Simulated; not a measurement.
Point defect: Be interstitial in BeS

These are results of DFT PBE, scalar-relativistic, plane waves, PAW, not measurements. (420 eV cutoff, 2×2×2 k-mesh, shifted by half a step, Gaussian smearing of 0.01 eV, collinear spin in charge +1 alone)

Host crystal, relaxed:

```
Be S
1.0
     0.00000    2.43806    2.43806
     2.43806    0.00000    2.43806
     2.43806    2.43806    0.00000
Be S
1 1
Direct
  0.00000 0.00000 0.00000
  0.75000 0.75000 0.75000
```

Supercell of 32 atoms, rows in host cell vectors: 1 1 1; 1 1 -3; -3 1 1. Atoms relax at the host's cell, keeping the symmetry that the supercell leaves at the site. The cell is small, so energies carry finite-size errors of tenths of an eV. The host's Kohn–Sham gap is 3.15 eV. Atoms are taken from and returned to the elements' standard states. Charged cells are corrected for image charges with the computed static dielectric tensor (mean 7.3) and aligned with the host's potential at far atoms (alignment terms reach 0.18 eV). No band-filling term is added, and the Fermi level counts from the host's valence band top.

Defect: Be interstitial at (0.250, 0.250, 0.250) of the host cell.

(1) What is the formation energy of the neutral defect?

(2) Does the neutral defect carry a moment, and how do its surroundings relax?

(3) Charges +2, +1, 0 were computed. Which is stable where in the gap?

## Answers

(1) 5.25 eV.

(2) The neutral run had no spin polarisation, so a moment wasn't tested. The nearest neighbours before are 4 Be at 2.11 Å, 6 S at 2.44 Å; after relaxation the atoms near the site are 4 Be at 2.18 Å, 6 S at 2.47 Å; the largest move is 0.07 Å.

(3) Among the charges computed the stable one is +2 at the valence band top, changing to +1 at 2.13 eV, changing to 0 at 2.79 eV. In charge +1 the cell has partly filled bands: a level of the defect may be part filled, the carrier may sit in the host's bands, or levels may cross between the k points, so transitions that involve it are doubtful. Other sites of the defect weren't tried. Levels between neighbouring charges: (+2/+1) 2.13 eV, (+1/0) 2.79 eV.

Time and hardware: 6 of the runs behind this (inputs of 2 to 33 atoms) needed 4 to 41 s of wall time each (median 14 s), on 1 to 10 threads of Arm Neoverse V1 or Intel Xeon Platinum 8259CL (Skylake/Cascade Lake), where recorded. Among them: PBE single point (32 atoms), 4.5 s on 4 threads; PBE relaxation (3 runs, 33 atoms), 14 to 41 s each on 4 threads. Launch command of the longest: `dft run input.yaml --threads 4 --pin off --max-ram 6144MiB --backend cpu --events-out ev --progress --plain --runs-dir out`. This isn't a like-for-like benchmark. Some machines were shared with other jobs. The program was a development build.
